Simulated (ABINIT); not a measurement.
Input of an ABINIT 10.8.3 (patched build) run:

The input run.abi:

```
# Pseudopotentials
pp_dirpath "./"
pseudos "Fe.upf, B.upf"

# Structure
acell 3.045 3.045 3.035 Angstrom
rprim
     1.0000000000     0.0000000000     0.0000000000
    -0.5000000000     0.8660254038     0.0000000000
     0.0000000000     0.0000000000     1.0000000000
ntypat 2
znucl 26 5
natom 3
typat 1 2 2
xred
     0.0000000000     0.0000000000     0.0000000000
     0.6666666667     0.3333333333     0.5000000000
     0.3333333333     0.6666666667     0.5000000000

# Plane-wave basis
ecut 46.0

# k points
kptopt 1
ngkpt 8 8 7
nshiftk 1
shiftk 0.0 0.0 0.0

# Exchange and correlation
ixc 7

# Bands and occupations
nband 16
occopt 3
tsmear 0.05 eV

# Spin
nsppol 2
spinat
     0.0000000000     0.0000000000     3.0000000000
     0.0000000000     0.0000000000     0.0000000000
     0.0000000000     0.0000000000     0.0000000000

# SCF cycle
nstep 100
tolvrs 1.0e-10

# Output
iomode 3
prtwf 0
prtden 0
prteig 0
prtebands 0
```

Potentials or basis: PseudoDojo NC SR LDA v0.4.1 standard.

The run is started by

```sh
$ mpirun --bind-to none -np 4 abinit run.abi > log 2>&1
```

Task: What does it give for the net moment?

Result: 1.90 μB per cell.

Task: Estimate the pressure.

Result: -27.4 GPa.

Task: Estimate the site moments.

Result: Fe +1.79; B +0.05 μB.

Task: Predict the band gap on the k mesh.

Result: None (metal or under the smearing width).

Stress tensor (GPa, compression positive):
```
-27.74   0.00   0.00
  0.00 -27.74   0.00
  0.00   0.00 -26.77
```

Caveat: so large a pressure means that the cell lies far from this level's equilibrium, or that cutoff or potentials fall short; a cell with one magnetic atom can't hold antiferromagnetic order, which such compounds often take.

Timing: the LDA single point behind this (3 atoms in its input) took 29 s on 4 MPI ranks of Arm Neoverse V2. The host was shared with other jobs.
